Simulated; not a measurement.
InGa3N4: random displacements

Level of theory: DFT r2SCAN, scalar-relativistic, plane waves, PAW. Cutoff 500 eV, Γ-centred 12×12×4 k-points, Gaussian smearing of 0.05 eV. No spin polarisation. Energies are free energies at this smearing, counted from the undisturbed cell; pressure is positive in compression.

Reference structure (as given, not relaxed at this level, and it needn't be the usual structure):

```
In Ga N
1.0
     3.30561    0.00000    0.00000
    -1.65280    2.86274    0.00000
     0.00000    0.00000   10.82516
In Ga N
1 3 4
Direct
  0.00000 0.00000 0.99853
  0.66667 0.33333 0.25949
  0.66667 0.33333 0.73801
  0.00000 0.00000 0.49822
  0.66667 0.33333 0.07996
  0.66667 0.33333 0.55597
  0.00000 0.00000 0.31644
  0.00000 0.00000 0.79518
```

The atoms are displaced (Å, in the unstrained cell):

```
atom ux uy uz
 In1   0.071  -0.037   0.200
 Ga2  -0.031   0.248   0.307
 Ga3   0.222   0.099   0.071
 Ga4  -0.173   0.031  -0.146
  N5   0.033  -0.095   0.062
  N6  -0.151  -0.069   0.215
  N7  -0.071  -0.096  -0.276
  N8   0.100  -0.080  -0.433
```

The cell is not strained.

What are the energy change, the stress and the forces?

ΔE = 738.9 meV/atom; stress (xx, yy, zz, yz, xz, xy; compression positive) (0.45, 33.14, -3.68, 1.70, 1.39, -0.60) GPa; gap on the mesh 0.08 eV.
| atom | Fx (eV/Å) | Fy | Fz |
| --- | --- | --- | --- |
| In1 | -0.76 | -0.86 | -1.29 |
| Ga2 | 0.21 | -12.87 | -4.00 |
| Ga3 | -0.68 | -3.74 | 0.07 |
| Ga4 | 0.31 | -0.27 | 4.41 |
| N5 | 0.63 | 1.21 | 0.84 |
| N6 | -0.10 | 0.14 | -7.09 |
| N7 | -0.16 | 12.50 | 3.29 |
| N8 | 0.54 | 3.89 | 3.76 |

Cost: 1 run of about 8 core-minutes, on Intel Xeon Processor @ 2.50GHz (Skylake/Cascade Lake) (shared hosts).